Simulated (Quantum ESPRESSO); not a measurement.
# KI (Fm-3m) in Quantum ESPRESSO: notebook, part 2 of 2

Quantum ESPRESSO 7.5. The steps go on from the part before.

### 4 Single point, LDA, 42.33 Å³/atom

Contents of pw.in:

```
&CONTROL
  calculation = 'scf'
  prefix = 'pwscf'
  outdir = './tmp'
  pseudo_dir = './pseudo'
  tprnfor = .true.
  tstress = .true.
  disk_io = 'nowf'
/
&SYSTEM
  ibrav = 0
  nat = 2
  ntyp = 2
  ecutwfc = 72
  nbnd = 14
  occupations = 'smearing'
  smearing = 'fd'
  degauss = 0.00367493
/
&ELECTRONS
  conv_thr = 4d-10
  electron_maxstep = 120
  mixing_beta = 0.5
/
ATOMIC_SPECIES
I    126.9045 I.upf
K     39.0983 K.upf
CELL_PARAMETERS angstrom
   0.0000000000    3.4850289444    3.4850289444
   3.4850289444    0.0000000000    3.4850289444
   3.4850289444    3.4850289444    0.0000000000
ATOMIC_POSITIONS crystal
I      0.5000000000    0.5000000000    0.5000000000
K      0.0000000000    0.0000000000    0.0000000000
K_POINTS automatic
7 7 7 0 0 0
```

Launch:

```
$ OMP_NUM_THREADS=1 pw.x -in pw.in > pw.out
```

Run time: 19 s. Hardware: 1 thread of Intel Xeon 6975P-C (Granite Rapids), shared host; peak memory 0.1 GiB.

The run converged. Its results:

```yaml
Free_energy: -1171.3052 eV
Pressure: -0.9 GPa
Band_gap_on_the_k_mesh: 3.70 eV, direct
```

Caveat: spin-orbit coupling is left out, which moves the levels of the heavy elements.

### 5 Single point, LDA, 43.21 Å³/atom

pw.in: that of step 4 with these lines changed.

```diff
@@ -28,5 +28,5 @@
 CELL_PARAMETERS angstrom
-   0.0000000000    3.4850289444    3.4850289444
-   3.4850289444    0.0000000000    3.4850289444
-   3.4850289444    3.4850289444    0.0000000000
+   0.0000000000    3.5090643863    3.5090643863
+   3.5090643863    0.0000000000    3.5090643863
+   3.5090643863    3.5090643863    0.0000000000
 ATOMIC_POSITIONS crystal
```

Launch:

```
$ OMP_NUM_THREADS=1 pw.x -in pw.in > pw.out
```

It took 18 s on 1 thread of Intel Xeon 6975P-C (Granite Rapids), shared host; peak memory 0.1 GiB.

The run converged. Its results:

```
Free energy            : -1171.2940 eV
Pressure               : -1.1 GPa
Band gap on the k mesh : 3.65 eV, direct
```

Caveat: spin-orbit coupling is left out, which moves the levels of the heavy elements.

### 6 Single point, LDA, 44.09 Å³/atom

pw.in: that of step 5 with these lines changed.

```diff
@@ -28,5 +28,5 @@
 CELL_PARAMETERS angstrom
-   0.0000000000    3.5090643863    3.5090643863
-   3.5090643863    0.0000000000    3.5090643863
-   3.5090643863    3.5090643863    0.0000000000
+   0.0000000000    3.5327750000    3.5327750000
+   3.5327750000    0.0000000000    3.5327750000
+   3.5327750000    3.5327750000    0.0000000000
 ATOMIC_POSITIONS crystal
```

Potentials or basis: PseudoDojo 0.4.1 SR LDA standard.

Launch:

```
$ OMP_NUM_THREADS=1 pw.x -in pw.in > pw.out
```

Run time: 19 s. Hardware: 1 thread of Intel Xeon 6975P-C (Granite Rapids), shared host; peak memory 0.11 GiB.

It converged, with:

```
Free energy            : -1171.2806 eV
Pressure               : -1.3 GPa
Band gap on the k mesh : 3.60 eV, direct
```

Caveat: spin-orbit coupling is left out, which moves the levels of the heavy elements.

### 7 Single point, LDA, 44.97 Å³/atom

pw.in: that of step 6 with these lines changed.

```diff
@@ -28,5 +28,5 @@
 CELL_PARAMETERS angstrom
-   0.0000000000    3.5327750000    3.5327750000
-   3.5327750000    0.0000000000    3.5327750000
-   3.5327750000    3.5327750000    0.0000000000
+   0.0000000000    3.5561715428    3.5561715428
+   3.5561715428    0.0000000000    3.5561715428
+   3.5561715428    3.5561715428    0.0000000000
 ATOMIC_POSITIONS crystal
```

Launch:

```
$ OMP_NUM_THREADS=1 pw.x -in pw.in > pw.out
```

It took 18 s on 1 thread of Intel Xeon 6975P-C (Granite Rapids), shared host; peak memory 0.1 GiB.

Results (log left out):

- Free energy: -1171.2652 eV
- Pressure: -1.5 GPa
- Band gap on the k mesh: 3.56 eV, direct

Caveat: spin-orbit coupling is left out, which moves the levels of the heavy elements; an odd mesh through Γ misses points on the zone boundary, where band edges often lie.

### 8 Single point, LDA, 45.85 Å³/atom

pw.in: that of step 7 with these lines changed.

```diff
@@ -28,5 +28,5 @@
 CELL_PARAMETERS angstrom
-   0.0000000000    3.5561715428    3.5561715428
-   3.5561715428    0.0000000000    3.5561715428
-   3.5561715428    3.5561715428    0.0000000000
+   0.0000000000    3.5792642128    3.5792642128
+   3.5792642128    0.0000000000    3.5792642128
+   3.5792642128    3.5792642128    0.0000000000
 ATOMIC_POSITIONS crystal
```

Launch:

```
$ OMP_NUM_THREADS=1 pw.x -in pw.in > pw.out
```

Run time: 19 s. Hardware: 1 thread of Intel Xeon 6975P-C (Granite Rapids), shared host; peak memory 0.11 GiB.

The run converged. Its results:

```
Free energy            : -1171.2481 eV
Pressure               : -1.6 GPa
Band gap on the k mesh : 3.52 eV, direct
```

Caveat: spin-orbit coupling is left out, which moves the levels of the heavy elements; an odd mesh through Γ misses points on the zone boundary, where band edges often lie.

### 9 Single point, LDA, 46.74 Å³/atom

pw.in: that of step 8 with these lines changed.

```diff
@@ -28,5 +28,5 @@
 CELL_PARAMETERS angstrom
-   0.0000000000    3.5792642128    3.5792642128
-   3.5792642128    0.0000000000    3.5792642128
-   3.5792642128    3.5792642128    0.0000000000
+   0.0000000000    3.6020626887    3.6020626887
+   3.6020626887    0.0000000000    3.6020626887
+   3.6020626887    3.6020626887    0.0000000000
 ATOMIC_POSITIONS crystal
```

Potentials or basis: PseudoDojo 0.4.1 SR LDA standard.

Launch:

```
$ OMP_NUM_THREADS=1 pw.x -in pw.in > pw.out
```

It took 19 s on 1 thread of Intel Xeon 6975P-C (Granite Rapids), shared host; peak memory 0.11 GiB.

The run converged. Its results:

```
Free energy            : -1171.2294 eV
Pressure               : -1.8 GPa
Band gap on the k mesh : 3.48 eV, direct
```

Caveat: spin-orbit coupling is left out, which moves the levels of the heavy elements; an odd mesh through Γ misses points on the zone boundary, where band edges often lie.

### 10 Equation of state, LDA

No new run: the results of the series are fitted here.

What came out:

```
Equilibrium volume : 39.61 Å³/atom (rough: see the caveat)
Bulk modulus       : 16.0 GPa (rough)
```

Energy against volume, from the lowest point:
| volume (Å³/atom) | energy (meV/atom) |
| --- | --- |
| 41.445 | 0.00 |
| 42.327 | 4.28 |
| 43.209 | 9.86 |
| 44.091 | 16.57 |
| 44.973 | 24.28 |
| 45.854 | 32.84 |
| 46.736 | 42.15 |

Caveat: the minimum lies near or beyond the end of the volumes run.

### 11 Comparison with measurements

Step 2. Measured gap of KI: 6.32 eV (a printed reference work, monograph). This calculation gives 3.60 eV (-2.72 eV). Spin-orbit coupling on I is left out. The value is that of LDA, without temperature or zero-point motion. Semilocal functionals fall short of measured gaps as a rule.
